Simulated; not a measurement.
# Zn2SeS: energies, forces and stress near the listed structure

How do energy, forces, pressure and gap of Zn2SeS change under further strains and shifts, swapped elements, distortions that keep the symmetry, other functionals? Each case is one self-consistent run.

Computed with an electronic-structure code (DFT PBEsol, scalar-relativistic, plane waves, PAW, unless a step's input says otherwise).

**1. The system as given**

The structure is tetragonal, space group P-4m2 (No. 115). Conventional cell: a = 3.909 Å, b = 3.909 Å, c = 5.522 Å, α = 90.00°, β = 90.00°, γ = 90.00°. Zn (site symmetry 2mm) has 2 S at 2.35 Å and 2 Se at 2.44 Å as nearest neighbours. Se (site symmetry -4m2) has 4 Zn at 2.44 Å as nearest neighbours. S (site symmetry -4m2) is surrounded by 4 Zn at 2.35 Å.

As a file:

```
CELL_PARAMETERS angstrom
3.90929 0.00000 0.00000
0.00000 3.90929 0.00000
0.00000 0.00000 5.52212
ATOMIC_POSITIONS crystal
Zn 0.50000 0.00000 0.76306
Zn 0.00000 0.50000 0.23694
Se 0.00000 0.00000 0.50000
S 0.50000 0.50000 0.00000
```

The structure comes from the Materials Project (structure only).

**2. A change within a subgroup**

What differs from the listed cell: strain xx, yy, zz, yz, xz, xy = -0.9, -0.1, -0.9, +0.0, +0.0, +1.0 %; atoms moved by 0.15 Å root mean square, at most 0.25 Å.

input.yaml

```yaml
crystal:
  lattice:
    - [3.8732825262, 0.0390928706, 0.0]
    - [0.0390928706, 3.9042831726, 0.0]
    - [0.0, 0.0, 5.475066719]
  atoms:
    - { symbol: Zn, position: [0.5, 0.0, 0.7668387496] }
    - { symbol: Zn, position: [0.0, 0.5, 0.2606435822] }
    - { symbol: Se, position: [0.0, 0.0, 0.4546558184] }
    - { symbol: S, position: [0.5, 0.5, 0.0178618499] }
basis:
  ecutwfc: 420
kpoints:
  mp_grid: { grid: [8, 8, 6] }
hamiltonian:
  xc: pbesol
scf:
  occupations: { method: gaussian, width: 0.02 }
output:
  forces: true
  stress: true
  eigenvalues: true
```

Started as:

```
$ dft run input.yaml --threads 1 --pin off --max-ram 1331MiB --backend cpu --events-out ev --progress --plain --runs-dir out
```

Output, cut to the lines that bear on the results:

```text
Warning: RAYON_NUM_THREADS=1 ignored (pool sized by the plan → 1); use --threads N
[...]
Pseudopotentials: kind: paw
Pseudopotential: Zn, paw, valence charge 12, recommended cutoff 420 eV (normal), Zn.paw
Pseudopotential: Se, paw, valence charge 16, recommended cutoff 420 eV (normal), Se.paw
Pseudopotential: S, paw, valence charge 6, recommended cutoff 420 eV (normal), S.paw
Functional definition: PBEsol
[...]
Crystal: 4 atoms, lattice volume = 82.788 Å³
Basis set: ecut = 420 eV, 1627 PW (Γ), exchange–correlation on 54×54×80 points (8 copies of the dense FFT grid, shifted against one another)
Bands: 28, of which v1, the nominal top of the filled ones, is band 23 counted from 1 (22 counted from 0)
Symmetry: 2 space group operations
Space group: P2 (ITA 3), of the structure as read, at distance tolerance 4.4e-5 Å
k-points: 136 of 384 (time reversal used)
[...]
SCF iter   1: F=—  HF=-12873.321436 eV  |F-HF|=—  |Δ(HF+E_count)|=         —  Δρ=4.68e-3  dr2=2.21e-2  ethr=1.77e-3  ⟨swp⟩=6.2  Hψ=18348  notcnv=0
[...]
SCF iter   8: F=-12873.314095 eV  HF=-12873.314094 eV  |F-HF|=8.32e-8  |Δ(HF+E_count)|=   6.81e-7  Δρ=8.06e-6  dr2=5.31e-8  ethr=2.17e-10  ⟨swp⟩=3.0  Hψ=15438  notcnv=0
[...]
SCF converged after 8 iterations
Free energy (F): -12873.314095 eV
[...]
E sigma→0 (E₀):  -12873.314095 eV
Fermi energy:    7.444674 eV
[...]
--- Forces (eV/Å), atoms counted from 1 ---
  atom   1  Zn     0.00000000     0.00000000    -0.17856030
  atom   2  Zn     0.00000000     0.00000000    -1.76878267
  atom   3  Se     0.00000000     0.00000000     3.06065661
  atom   4  S      0.00000000     0.00000000    -1.11328861
[...]
--- Stress (GPa, compression-positive) ---
       -1.284612      -0.341219       0.000000
       -0.341219       7.909682       0.000000
        0.000000       0.000000       0.492376
  P = ⅓ Tr σ = 2.3725 GPa (23.725 kbar)
--- Band table (eV; the first three rows and the last of 136) ---
  k-point 0: bands = ["-40.3392", "-40.3388", "-40.3108", "-40.2980", "-40.2949", "-6.9904", "-5.5715", "-0.3677", "-0.2061", "-0.1079", "-0.0840", "0.2030", "0.2861", "0.4316", "0.4679", "0.5594", "0.6104", "1.8668", "4.0051", "4.2124", "6.3523", "6.4727", "6.7580", "8.1314", "9.4786", [...]
[...]
```

Wall time 52 s (1 thread of an x86-64 CPU, shared host); peak memory 0.54 GiB.

**3. Another functional, on a distorted cell: LDA**

What differs from the listed cell: strain xx, yy, zz, yz, xz, xy = -3.0, -3.0, -3.0, +0.0, +0.0, +0.0 %.

input.yaml

```yaml
crystal:
  lattice:
    - [3.7933376058, 0.0, 0.0]
    - [0.0, 3.7933376058, 0.0]
    - [0.0, 0.0, 5.3583292049]
  atoms:
    - { symbol: Zn, position: [0.5, 0.0, 0.76306363] }
    - { symbol: Zn, position: [0.0, 0.5, 0.23693637] }
    - { symbol: Se, position: [0.0, 0.0, 0.5] }
    - { symbol: S, position: [0.5, 0.5, 0.0] }
basis:
  ecutwfc: 420
kpoints:
  mp_grid: { grid: [8, 8, 6] }
hamiltonian:
  xc: lda
scf:
  occupations: { method: gaussian, width: 0.02 }
output:
  forces: true
  stress: true
  eigenvalues: true
```

Started as:

```
$ dft run input.yaml --threads 1 --pin off --max-ram 1331MiB --backend cpu --events-out ev --progress --plain --runs-dir out
```

Output, cut to the lines that bear on the results:

```text
Warning: RAYON_NUM_THREADS=1 ignored (pool sized by the plan → 1); use --threads N
[...]
[... 4 set-up lines as earlier in the session ...]
Functional definition: SPW92
[...]
Crystal: 4 atoms, lattice volume = 77.103 Å³
Basis set: ecut = 420 eV, 1489 PW (Γ)
Bands: 28, of which v1, the nominal top of the filled ones, is band 23 counted from 1 (22 counted from 0)
Symmetry: 8 space group operations
Space group: P-4m2 (ITA 115), of the structure as read, at distance tolerance 4.3e-5 Å
k-points: 60 of 384 (time reversal used)
[...]
SCF iter   1: F=—  HF=-12748.229209 eV  |F-HF|=—  |Δ(HF+E_count)|=         —  Δρ=6.30e-3  dr2=2.36e-2  ethr=1.77e-3  ⟨swp⟩=6.3  Hψ=8030  notcnv=0
[...]
SCF iter   8: F=-12748.220893 eV  HF=-12748.220893 eV  |F-HF|=3.18e-9  |Δ(HF+E_count)|=   1.16e-7  Δρ=3.68e-6  dr2=1.01e-8  ethr=2.17e-10  ⟨swp⟩=5.0  Hψ=6399  notcnv=0
[...]
SCF converged after 8 iterations
Free energy (F): -12748.220893 eV
[...]
E sigma→0 (E₀):  -12748.220893 eV
Fermi energy:    8.291305 eV
[...]
--- Forces (eV/Å), atoms counted from 1 ---
  atom   1  Zn    -0.00000000     0.00000000     0.04121210
  atom   2  Zn    -0.00000000     0.00000000    -0.04121210
  atom   3  Se     0.00000000     0.00000000     0.00000000
  atom   4  S      0.00000000     0.00000000     0.00000000
[...]
--- Stress (GPa, compression-positive) ---
        3.270710       0.000000      -0.000000
        0.000000       3.270710       0.000000
       -0.000000       0.000000       3.322863
  P = ⅓ Tr σ = 3.2881 GPa (32.881 kbar)
--- Band table (eV; the first three rows and the last of 60) ---
[... band rows left out ...]
[...]
```

Run time: 22 s. Hardware: 1 thread of an x86-64 CPU, shared host; peak memory 0.4 GiB.

**4. A change within a subgroup**

The change: strain xx, yy, zz, yz, xz, xy = -1.5, +0.0, +3.0, +0.0, +0.0, -4.0 %; atoms moved by 0.10 Å root mean square, at most 0.14 Å.

input.yaml

```yaml
crystal:
  lattice:
    - [3.8497486181, -0.1563714824, 0.0]
    - [-0.1563714824, 3.9078797167, 0.0]
    - [0.0, 0.0, 5.6896008922]
  atoms:
    - { symbol: Zn, position: [0.5, 0.0, 0.7825954011] }
    - { symbol: Zn, position: [0.0, 0.5, 0.2518193697] }
    - { symbol: Se, position: [0.0, 0.0, 0.4904268134] }
    - { symbol: S, position: [0.5, 0.5, -0.0248415842] }
basis:
  ecutwfc: 420
kpoints:
  mp_grid: { grid: [8, 8, 6] }
hamiltonian:
  xc: pbesol
scf:
  occupations: { method: gaussian, width: 0.02 }
output:
  forces: true
  stress: true
  eigenvalues: true
```

Started as:

```
$ dft run input.yaml --threads 1 --pin off --max-ram 1331MiB --backend cpu --events-out ev --progress --plain --runs-dir out
```

Output, cut to the lines that bear on the results:

```text
Warning: RAYON_NUM_THREADS=1 ignored (pool sized by the plan → 1); use --threads N
[...]
[... 5 set-up lines as earlier in the session ...]
[...]
Crystal: 4 atoms, lattice volume = 85.457 Å³
Basis set: ecut = 420 eV, 1675 PW (Γ), exchange–correlation on 54×54×80 points (8 copies of the dense FFT grid, shifted against one another)
Bands: 28, of which v1, the nominal top of the filled ones, is band 23 counted from 1 (22 counted from 0)
[... 2 set-up lines as earlier in the session ...]
k-points: 136 of 384 (time reversal used)
[...]
SCF iter   1: F=—  HF=-12873.612792 eV  |F-HF|=—  |Δ(HF+E_count)|=         —  Δρ=4.62e-3  dr2=2.15e-2  ethr=1.77e-3  ⟨swp⟩=6.2  Hψ=18309  notcnv=0
[...]
SCF iter   8: F=-12873.605707 eV  HF=-12873.605706 eV  |F-HF|=7.90e-8  |Δ(HF+E_count)|=   4.61e-8  Δρ=8.87e-6  dr2=6.36e-8  ethr=2.17e-10  ⟨swp⟩=3.2  Hψ=16185  notcnv=0
[...]
SCF converged after 8 iterations
Free energy (F): -12873.605707 eV
[...]
E sigma→0 (E₀):  -12873.605707 eV
Fermi energy:    6.983374 eV
[...]
--- Forces (eV/Å), atoms counted from 1 ---
  atom   1  Zn     0.00000000     0.00000000    -1.11176977
  atom   2  Zn     0.00000000     0.00000000    -0.73556276
  atom   3  Se    -0.00000000     0.00000000     0.51035880
  atom   4  S     -0.00000000     0.00000000     1.33698875
[...]
--- Stress (GPa, compression-positive) ---
       -3.175379       1.269968       0.000000
        1.269968       2.033639      -0.000000
        0.000000      -0.000000      -2.789834
  P = ⅓ Tr σ = -1.3105 GPa (-13.105 kbar)
--- Band table (eV; the first three rows and the last of 136) ---
[... band rows left out ...]
[...]
```

Run time: 54 s. Hardware: 1 thread of an x86-64 CPU, shared host; peak memory 0.53 GiB.

Sizes of the forces (eV/Å): Zn1 1.11, Zn2 0.74, Se3 0.51, S4 1.34.

**5. A change within the space group**

The change: strain xx, yy, zz, yz, xz, xy = -1.0, -1.0, -2.5, +0.0, +0.0, +0.0 %; atoms moved by 0.06 Å root mean square, at most 0.08 Å.

input.yaml

```yaml
crystal:
  lattice:
    - [3.8714842541, 0.0, 0.0]
    - [0.0, 3.8714842541, 0.0]
    - [0.0, 0.0, 5.3858845595]
  atoms:
    - { symbol: Zn, position: [0.5, 0.0, 0.7476976314] }
    - { symbol: Zn, position: [0.0, 0.5, 0.2523023686] }
    - { symbol: Se, position: [0.0, 0.0, 0.5] }
    - { symbol: S, position: [0.5, 0.5, 0.0] }
basis:
  ecutwfc: 420
kpoints:
  mp_grid: { grid: [8, 8, 6] }
hamiltonian:
  xc: pbesol
scf:
  occupations: { method: gaussian, width: 0.02 }
output:
  forces: true
  stress: true
  eigenvalues: true
```

Started as:

```
$ dft run input.yaml --threads 1 --pin off --max-ram 1331MiB --backend cpu --events-out ev --progress --plain --runs-dir out
```

Output, cut to the lines that bear on the results:

```text
Warning: RAYON_NUM_THREADS=1 ignored (pool sized by the plan → 1); use --threads N
[...]
[... 5 set-up lines as earlier in the session ...]
[...]
Crystal: 4 atoms, lattice volume = 80.726 Å³
Basis set: ecut = 420 eV, 1561 PW (Γ), exchange–correlation on 54×54×72 points (8 copies of the dense FFT grid, shifted against one another)
Bands: 28, of which v1, the nominal top of the filled ones, is band 23 counted from 1 (22 counted from 0)
[... 2 set-up lines as earlier in the session ...]
k-points: 60 of 384 (time reversal used)
[...]
SCF iter   1: F=—  HF=-12873.769101 eV  |F-HF|=—  |Δ(HF+E_count)|=         —  Δρ=4.98e-3  dr2=2.21e-2  ethr=1.77e-3  ⟨swp⟩=6.3  Hψ=8015  notcnv=0
[...]
SCF iter   7: F=-12873.761516 eV  HF=-12873.761516 eV  |F-HF|=2.62e-8  |Δ(HF+E_count)|=   1.03e-6  Δρ=8.69e-6  dr2=7.04e-8  ethr=2.17e-10  ⟨swp⟩=3.1  Hψ=7550  notcnv=0
[...]
SCF converged after 7 iterations
Free energy (F): -12873.761516 eV
[...]
E sigma→0 (E₀):  -12873.761516 eV
Fermi energy:    7.794658 eV
[...]
--- Forces (eV/Å), atoms counted from 1 ---
  atom   1  Zn    -0.00000000     0.00000000     0.92085555
  atom   2  Zn     0.00000000     0.00000000    -0.92085555
  atom   3  Se     0.00000000     0.00000000     0.00000000
  atom   4  S      0.00000000     0.00000000     0.00000000
[...]
--- Stress (GPa, compression-positive) ---
        2.355277       0.000000      -0.000000
        0.000000       2.355277       0.000000
       -0.000000       0.000000       2.722226
  P = ⅓ Tr σ = 2.4776 GPa (24.776 kbar)
--- Band table (eV; the first three rows and the last of 60) ---
[... band rows left out ...]
[...]
```

It took 22 s on 1 thread of an x86-64 CPU, shared host; peak memory 0.42 GiB.

**6. One element swapped, cell strained: Zn → Cd, first probe**

What differs from the listed cell: Cd takes all sites of Zn, and lengths are scaled by 1.056 as a first guess of the size; strain xx, yy, zz, yz, xz, xy = +3.0, +3.0, -6.0, +0.0, +0.0, +0.0 %; atoms moved by 0.25 Å root mean square, at most 0.35 Å.

input.yaml

```yaml
crystal:
  lattice:
    - [4.2518995786, 0.0, 0.0]
    - [0.0, 4.2518995786, 0.0]
    - [0.0, 0.0, 5.4811110449]
  atoms:
    - { symbol: Cd, position: [0.5, 0.0, 0.8270886243] }
    - { symbol: Cd, position: [0.0, 0.5, 0.1729113757] }
    - { symbol: Se, position: [0.0, 0.0, 0.5] }
    - { symbol: S, position: [0.5, 0.5, 0.0] }
basis:
  ecutwfc: 420
kpoints:
  mp_grid: { grid: [4, 4, 4] }
hamiltonian:
  xc: pbesol
scf:
  occupations: { method: gaussian, width: 0.1 }
output:
  forces: true
  stress: true
  eigenvalues: true
```

Started as:

```
$ dft run input.yaml --threads 1 --pin off --max-ram 1331MiB --backend cpu --events-out ev --progress --plain --runs-dir out
```

Output, cut to the lines that bear on the results:

```text
Warning: RAYON_NUM_THREADS=1 ignored (pool sized by the plan → 1); use --threads N
[...]
[... 1 set-up line as earlier in the session ...]
Pseudopotential: Cd, paw, valence charge 20, recommended cutoff 420 eV (normal), Cd.paw
[... 3 set-up lines as earlier in the session ...]
[...]
Crystal: 4 atoms, lattice volume = 99.091 Å³
Basis set: ecut = 420 eV, 1915 PW (Γ), exchange–correlation on 60×60×80 points (8 copies of the dense FFT grid, shifted against one another)
Bands: 38, of which v1, the nominal top of the filled ones, is band 31 counted from 1 (30 counted from 0)
[... 1 set-up line as earlier in the session ...]
Space group: P-4m2 (ITA 115), of the structure as read, at distance tolerance 4.6e-5 Å
k-points: 18 of 64 (time reversal used)
[...]
SCF iter   1: F=—  HF=-22678.539971 eV  |F-HF|=—  |Δ(HF+E_count)|=         —  Δρ=4.68e-3  dr2=2.35e-2  ethr=1.77e-3  ⟨swp⟩=6.3  Hψ=2644  notcnv=0
[...]
SCF iter   7: F=-22678.534097 eV  HF=-22678.534097 eV  |F-HF|=1.18e-8  |Δ(HF+E_count)|=   6.47e-7  Δρ=6.45e-6  dr2=6.17e-8  ethr=1.61e-10  ⟨swp⟩=8.1  Hψ=2825  notcnv=0
[...]
SCF converged after 7 iterations
Free energy (F): -22678.534097 eV
[...]
E sigma→0 (E₀):  -22678.533956 eV
Entropy (-TS):   -0.000283 eV (-0.071 meV/atom)
Fermi energy:    8.424777 eV
[...]
--- Forces (eV/Å), atoms counted from 1 ---
  atom   1  Cd     0.00000000     0.00000000    -2.61978182
  atom   2  Cd    -0.00000000     0.00000000     2.61978182
  atom   3  Se     0.00000000     0.00000000     0.00000000
  atom   4  S      0.00000000     0.00000000     0.00000000
[...]
--- Stress (GPa, compression-positive) ---
        8.166566       0.000000      -0.000000
        0.000000       8.166566       0.000000
       -0.000000       0.000000       0.832032
  P = ⅓ Tr σ = 5.7217 GPa (57.217 kbar)
--- Band table (eV; the first three rows and the last of 18) ---
[...]
```

Run time: 9.5 s. Hardware: 1 thread of an x86-64 CPU, shared host; peak memory 0.37 GiB.

**7. Substitution of an element, cell strained: Zn → Cd**

Changes to input.yaml since step 6:

```diff
@@ -13,3 +13,3 @@
 kpoints:
-  mp_grid: { grid: [4, 4, 4] }
+  mp_grid: { grid: [8, 8, 8] }
 hamiltonian:
@@ -17,3 +17,3 @@
 scf:
-  occupations: { method: gaussian, width: 0.1 }
+  occupations: { method: gaussian, width: 0.01 }
 output:
```

Started as:

```
$ dft run input.yaml --threads 1 --pin off --max-ram 1331MiB --backend cpu --events-out ev --progress --plain --runs-dir out
```

Output, cut to the lines that bear on the results:

```text
Warning: RAYON_NUM_THREADS=1 ignored (pool sized by the plan → 1); use --threads N
[...]
[... 5 set-up lines as earlier in the session ...]
[...]
Crystal: 4 atoms, lattice volume = 99.091 Å³
Basis set: ecut = 420 eV, 1915 PW (Γ), exchange–correlation on 60×60×80 points (8 copies of the dense FFT grid, shifted against one another)
Bands: 38, of which v1, the nominal top of the filled ones, is band 31 counted from 1 (30 counted from 0)
[... 2 set-up lines as earlier in the session ...]
k-points: 75 of 512 (time reversal used)
[...]
SCF iter   1: F=—  HF=-22678.568712 eV  |F-HF|=—  |Δ(HF+E_count)|=         —  Δρ=4.91e-3  dr2=2.65e-2  ethr=1.77e-3  ⟨swp⟩=6.2  Hψ=11376  notcnv=0
[...]
SCF iter   8: F=-22678.561682 eV  HF=-22678.561682 eV  |F-HF|=1.74e-8  |Δ(HF+E_count)|=   1.94e-7  Δρ=3.15e-6  dr2=1.52e-8  ethr=1.61e-10  ⟨swp⟩=6.7  Hψ=10560  notcnv=0
[...]
SCF converged after 8 iterations
Free energy (F): -22678.561682 eV
[...]
E sigma→0 (E₀):  -22678.561682 eV
Fermi energy:    8.408349 eV
[...]
--- Forces (eV/Å), atoms counted from 1 ---
  atom   1  Cd     0.00000000     0.00000000    -2.62054318
  atom   2  Cd    -0.00000000     0.00000000     2.62054318
  atom   3  Se     0.00000000     0.00000000     0.00000000
  atom   4  S      0.00000000     0.00000000     0.00000000
[...]
--- Stress (GPa, compression-positive) ---
        8.027908       0.000000      -0.000000
        0.000000       8.027908       0.000000
       -0.000000       0.000000       0.950872
  P = ⅓ Tr σ = 5.6689 GPa (56.689 kbar)
--- Band table (eV; the first three rows and the last of 75) ---
[...]
```

Run time: 43 s. Hardware: 1 thread of an x86-64 CPU, shared host; peak memory 0.5 GiB.

**8. All points side by side**

```
step                                                case  energy (meV/atom)  pressure (GPa)  largest force (eV/Å)  gap on the mesh (eV)
   2                          a change within a subgroup               +0.0             2.4                  3.06                  1.37
   3        another functional, on a distorted cell: LDA                n/a             3.3                  0.04                  1.74
   4                          a change within a subgroup              -72.9            -1.3                  1.34                  1.16
   5                     a change within the space group             -111.9             2.5                  0.92                  1.74
   7  substitution of an element, cell strained: Zn → Cd                n/a             5.7                  2.62                  0.30
```

Energies are counted from step 2, with the smearing taken to zero. Other atoms or functionals have another zero of energy (n/a). 

In words: Among the distorted cells of the listed formula and level the largest force, 3.06 eV/Å, acts on Se3 in step 2. Among the distorted cells of the listed formula and level the gap runs from 1.16 eV to 1.74 eV.

These are semilocal Kohn-Sham gaps, which aren't the measured quantity. Such gaps usually fall short of the measured ones.
